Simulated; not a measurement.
Perturbing K2CO3

Base: an entry of the Crystallography Open Database (COD) whose atoms were relaxed with PBE, the cell held.

```yaml
crystal:
  lattice:
    - [2.83750, -4.96000, 0.00000]
    - [2.83750, 4.96000, 0.00000]
    - [-0.83096, 0.00000, 6.96863]
  atoms:
    - { symbol: K, position: [0.66537, 0.33463, 0.25000] }
    - { symbol: K, position: [0.33463, 0.66537, 0.75000] }
    - { symbol: K, position: [0.00000, 0.00000, 0.50000] }
    - { symbol: K, position: [0.00000, 0.00000, 0.00000] }
    - { symbol: C, position: [0.66710, 0.33290, 0.75000] }
    - { symbol: C, position: [0.33290, 0.66710, 0.25000] }
    - { symbol: O, position: [0.79809, 0.20191, 0.75000] }
    - { symbol: O, position: [0.20191, 0.79809, 0.25000] }
    - { symbol: O, position: [0.78477, 0.58125, 0.70270] }
    - { symbol: O, position: [0.41875, 0.21523, 0.79730] }
    - { symbol: O, position: [0.21523, 0.41875, 0.29730] }
    - { symbol: O, position: [0.58125, 0.78477, 0.20270] }
```

Atom numbers follow the list; atoms alike are taken as one site, whose name carries the number of the first.

Computed with an electronic-structure code: DFT, PBE, plane waves and PAW, scalar-relativistic, 420 eV cutoff, Γ-centred 5×5×3 k-points, Fermi–Dirac smearing 0.02 eV.

Gradients in 10²¹ V/m²:

```tsv
site	atoms	V_zz base	η base	V_zz variant	η variant
K1	1	3.57	0.08	3.58	0.07
K2	2	3.57	0.08	3.51	0.62
K3	3	1.45	0.56	1.09	0.96
K4	4	1.45	0.56	1.98	0.50
C5	5	2.63	0.00	2.71	0.62
C6	6	2.63	0.00	2.63	0.00
O7	7	-11.88	0.96	12.53	0.92
O8	8	-11.88	0.96	-11.87	0.96
O9	9	-11.83	0.97	-10.22	0.42
O10	10	-11.83	0.97	13.86	0.72
O11	11	-11.83	0.97	-11.80	0.98
O12	12	-11.83	0.97	-11.85	0.97
```

Question: Which change was made?
A. z stretched by 4 %, ions at fixed fractional positions
B. volume scaled by 1.03, ions at fixed fractional positions
C. atom 5 (C) moved by 0.15 Å along (0.148, 0.016, -0.019) Å
D. z compressed by 4 %, ions at fixed fractional positions

Answer: C. It leaves 12 symmetry-distinct sites where the base has 5, which no other option does. The largest change of V_zz along a kept axis is on O9, from -11.83 to -10.22. In per cent, |V_zz| changes by -25 to +37 on K, 0 to +3 on C, -14 to 0 on O (all sites that start above 0.5, bar those whose gradient vanishes or changes sign or whose main axis turns by over 40°). Where |V_zz| stays above 0.1 and the axes keep their order, η moves most on C5, from 0.00 to 0.62. On O7, O10 the largest principal value lies along another axis in the second run, so the two V_zz can't be compared directly.

For the variant: The atoms aren't relaxed after the move (largest force 11.2 eV/Å).

Cost: 5 timed runs behind this (inputs of 12 atoms) took 16 to 93 s of wall time each (median 21 s), on one thread of Arm Neoverse V1. Launch command: `dft run input.yaml --threads 1 --pin off --max-ram 3072MiB --backend cpu --events-out ev --progress --plain --runs-dir out`. The hosts were shared with other jobs. The program was a development build.
